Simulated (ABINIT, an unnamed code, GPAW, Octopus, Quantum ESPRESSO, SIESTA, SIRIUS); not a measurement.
**TiSeS: programs and potentials compared**

```xyz
3
Lattice="3.4883 0.0000 0.0000 -1.7441 3.0209 0.0000 0.0000 0.0000 6.1819" Properties=species:S:1:pos:R:3 pbc="T T T"
Se    1.7441    1.0070    1.5035
Ti    0.0000    2.0140    6.0952
S     0.0000    0.0000    4.7651
```

The cell comes from a database or a generator and needn't be the stable form of this composition.

Alike in all runs: task single point; functional PBEsol; k mesh 9 × 9 × 5; occupations fermi-dirac, width 0.05 eV; no spin polarisation; no spin-orbit coupling. Pressure is positive in compression and, in plane waves, holds the error of the finite cutoff.

| program and potentials | plane-wave cutoff (eV) | notes | pressure (GPa) | largest force (eV/Å) |
| --- | --- | --- | --- | --- |
| unnamed code, all-electron LAPW, scalar-relativistic | - | - | -2.76 | 0.153 |
| GPAW, PAW data sets generated for this functional | 600 | 8 valence electrons an atom on average | -2.72 | 0.141 |
| ABINIT, PseudoDojo NC SR PBEsol v0.4.1 standard | 1170 | 11.33 valence electrons an atom on average | -2.77 | 0.151 |
| SIRIUS, all-electron FP-LAPW, apw+lo standard | - | - | - | 0.156 |
| Octopus, pseudodojo_pbesol (PseudoDojo 0.4, PBEsol) | - | 11.33 valence electrons an atom on average | - | 0.163 |
| SIESTA, files PseudoDojo sr-pbesol-0.4.1-standard, DZP (energy shift 0.003 Ry; two zetas on semicore shells) | - | atomic basis; 11.33 valence electrons an atom on average | -1.49 | 0.451 |
| Quantum ESPRESSO, GBRV 1.5 PBEsol | 612 | 8 valence electrons an atom on average | -2.79 | 0.160 |

Force on atom 2 (Ti), eV/Å:

```
                                                                                      program and potentials      x      y       z
                                                             unnamed, all-electron LAPW, scalar-relativistic  0.000  0.000  -0.153
                                                           GPAW, PAW data sets generated for this functional  0.000  0.000  -0.141
                                                             ABINIT, PseudoDojo NC SR PBEsol v0.4.1 standard  0.000  0.000  -0.151
                                                               SIRIUS, all-electron FP-LAPW, apw+lo standard  0.000  0.000  -0.156
                                                         Octopus, pseudodojo_pbesol (PseudoDojo 0.4, PBEsol)  0.000  0.000  -0.163
SIESTA, files PseudoDojo sr-pbesol-0.4.1-standard, DZP (energy shift 0.003 Ry; two zetas on semicore shells)  0.000  0.000  -0.392
                                                                           Quantum ESPRESSO, GBRV 1.5 PBEsol  0.000  0.000  -0.160
```

The pressure spans -2.79 (Quantum ESPRESSO, GBRV 1.5 PBEsol) to -1.49 GPa (SIESTA, files PseudoDojo sr-pbesol-0.4.1-standard, DZP (energy shift 0.003 Ry; two zetas on semicore shells)), with all-electron results at -2.76. Rows in atomic bases carry the error of their basis and grid, which can be large.

The functional is the same throughout but for its coding, so the spread measures potentials, basis and numerics; runs on potential files found faulty are left out.

All programs pull Ti along the layer normal towards the sulfur side, and every reported pressure is negative, so at this level of theory the cell is stretched and its internal coordinates are not fully relaxed. With different chalcogens on its two faces, the layer has no inversion centre to cancel the force on Ti along the normal, while the threefold axis removes the in-plane components.

SIESTA is the clear outlier, with a Ti force of -0.392 eV/Å and a much weaker tension. ABINIT and Octopus use the same family of potentials yet stay close to the all-electron results, which points to the compact atomic-orbital basis rather than the pseudopotentials. The sets with 8 and 11.33 valence electrons per atom differ by the Se 3d shell. Freezing it causes no systematic shift, as expected for a deep, compact shell that takes little part in Ti–Se bonding. The close agreement among the other codes supports the direction of the restoring force, but does not show how far the layer spacing or the Ti position would shift on relaxation.

Wall time with 3 atoms in the input: PBEsol single point in the unnamed code, 6.6 s on 2 threads. The hosts were shared with other jobs. The unnamed code was a development build. Quantum ESPRESSO was version 7.5.
